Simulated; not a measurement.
MoS2, a slab with vacuum:

```
Mo S
1.0
     3.18413    0.00000    0.00000
    -1.59206    2.75753    0.00000
     0.00000    0.00000   17.33460
Mo S
1 2
Direct
  0.00000 0.00000 0.00000
  0.33333 0.66667 0.91051
  0.33333 0.66667 0.08949
```

Base run:

```yaml
Program: an electronic-structure code
Functional: PBEsol
Potentials_or_basis: all-electron LAPW, scalar-relativistic
Cutoff: 241 eV (chosen from the basis error)
Basis_error_allowed: 0.002 eV/atom
k_mesh: 10 × 10 × 2
Occupations: fermi-dirac, width 0.05 eV
Spin: no spin polarisation
```

Its results: band gap on the k mesh 1.73 eV, indirect (least direct gap 1.93 eV); largest force 0.148 eV/Å.

**Question.** The run is repeated on the same cell with these changes: functional from PBEsol to r2SCAN. What comes out?

**Answer.** Band gap on the k mesh 1.82 eV, indirect (least direct gap 2.03 eV); largest force 0.018 eV/Å.

A k mesh can miss the band edges.

Wall times with 3 atoms in the input: r2SCAN band structure, 34 s; PBEsol band structure, 35 s. They ran on 2 threads of AMD EPYC 7R43 (Zen 3). Each time covers all that its run computed. The hosts were shared with other jobs. The program was a development build.
